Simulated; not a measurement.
# B6P: further runs on the relaxed cell

One table from this session's results is given with a row withheld; the runs are named, their logs left out.

Method: DFT PBEsol, scalar-relativistic, plane waves, PAW.

## Starting point

Symmetry: R-3m, No. 166, trigonal system. The conventional cell has a = 5.970 Å, b = 5.970 Å, c = 11.789 Å, α = 90.00°, β = 90.00°, γ = 120.00°. B (site symmetry m) has 5 B at 1.74 to 1.80 Å and 1 P at 1.91 Å in its first shell of neighbours. Around B (site symmetry m) lie 6 B at 1.73 to 1.87 Å. Around P (site symmetry 3m) lie 3 B at 1.91 Å.

As a file:

```
CELL_PARAMETERS angstrom
2.98484 1.72330 3.92952
-2.98484 1.72330 3.92952
0.00000 -3.44659 3.92952
ATOMIC_POSITIONS crystal
B 0.18383 0.71754 0.18383
B 0.18383 0.18383 0.71754
B 0.71754 0.18383 0.18383
B 0.28246 0.81617 0.81617
B 0.81617 0.28246 0.81617
B 0.81617 0.81617 0.28246
B 0.01324 0.32623 0.01324
B 0.01324 0.01324 0.32623
B 0.32623 0.01324 0.01324
B 0.67377 0.98676 0.98676
B 0.98676 0.67377 0.98676
B 0.98676 0.98676 0.67377
P 0.40505 0.40505 0.40505
P 0.59495 0.59495 0.59495
```

It goes back to an entry of the Materials Project.

It is the result of an earlier relaxation at this level (volume 8.66 Å³/atom; gap on the mesh: 2.40 eV).

The first run:

Contents of input.yaml:

```yaml
crystal:
  lattice:
    - [2.9546842831, 1.7058877662, 3.889827643]
    - [-2.9546842831, 1.7058877662, 3.889827643]
    - [0.0, -3.4117755324, 3.889827643]
  atoms:
    - { symbol: B, position: [0.1838283179, 0.7175392803, 0.1838283179] }
    - { symbol: B, position: [0.1838283179, 0.1838283179, 0.7175392803] }
    - { symbol: B, position: [0.7175392803, 0.1838283179, 0.1838283179] }
    - { symbol: B, position: [0.2824607197, 0.8161716821, 0.8161716821] }
    - { symbol: B, position: [0.8161716821, 0.2824607197, 0.8161716821] }
    - { symbol: B, position: [0.8161716821, 0.8161716821, 0.2824607197] }
    - { symbol: B, position: [0.0132386132, 0.326232365, 0.0132386132] }
    - { symbol: B, position: [0.0132386132, 0.0132386132, 0.326232365] }
    - { symbol: B, position: [0.326232365, 0.0132386132, 0.0132386132] }
    - { symbol: B, position: [0.673767635, 0.9867613868, 0.9867613868] }
    - { symbol: B, position: [0.9867613868, 0.673767635, 0.9867613868] }
    - { symbol: B, position: [0.9867613868, 0.9867613868, 0.673767635] }
    - { symbol: P, position: [0.4050481188, 0.4050481188, 0.4050481188] }
    - { symbol: P, position: [0.5949518812, 0.5949518812, 0.5949518812] }
basis:
  ecutwfc: 420
kpoints:
  mp_grid: { grid: [6, 6, 6] }
hamiltonian:
  xc: pbesol
scf:
  occupations: { method: gaussian, width: 0.02 }
output:
  forces: true
  stress: true
  eigenvalues: true
relax:
  adjacent_minimum: "off"
  f_tol: 0.01
  max_steps: 30
  cell: { stress_tol: 0.1, fix: [volume] }
```

Run with:

```sh
dft run input.yaml --threads 4 --pin off --max-ram 10240MiB --backend cpu --events-out ev --progress --plain --runs-dir out
```

Among the steps run: Volume × 0.97; The cell scaled to 1.03 of its volume; The cell scaled to 0.94 of its volume; Volume × 1.06; Point at V/V0 = 0.91; Point at V/V0 = 1.10; Point at V/V0 = 0.88.

One of the session's tables, all rows but one given; the rest of the session is left out.

It belongs to the step «Energy against volume». 

| volume (Å³/atom) | energy above the lowest point (meV/atom) | pressure (GPa) | gap on the mesh (eV) |
| --- | --- | --- | --- |
| 7.623 | 96.6 | 32.80 | 2.35 |
| 7.883 | 51.6 | 22.81 | 2.38 |
| 8.143 | 21.8 | 14.13 | 2.39 |
| 8.403 | 5.2 | 6.57 | 2.40 |
| 8.663 | 0.0 | -0.01 | 2.40 |
| 8.922 | ? | ? | ? |
| 9.182 | 18.2 | -10.70 | 2.39 |
| 9.529 | 47.6 | -16.33 | 2.35 |

Q: Estimate the row for volume (Å³/atom) = 8.922 from the others.

Worked estimate for «energy above the lowest point (meV/atom)». A straight line through the neighbours (8.663, 0.0) and (9.182, 18.2) gives 0.0 + (18.2 − 0.0) × (8.922 − 8.663) / (9.182 − 8.663) = 9.1; a parabola fitted to 4 rows on both sides gives 4.9.

**Answer.** energy above the lowest point (meV/atom): 4.8; pressure (GPa): -5.73; gap on the mesh (eV): 2.39. In «energy above the lowest point (meV/atom)» the line misses by +4.3 and the parabola by +0.1.

Wall time of the runs with 14 atoms in the input, where recorded: PBEsol cell relaxation, 10 s; PBEsol fixed-volume relaxation (7 runs), 10 to 14 s each. They ran on 4 threads of virtual AMD Turin (Zen 5). The times give a sense of scale, and aren't a controlled comparison. The hosts were shared, and the program was a development build.
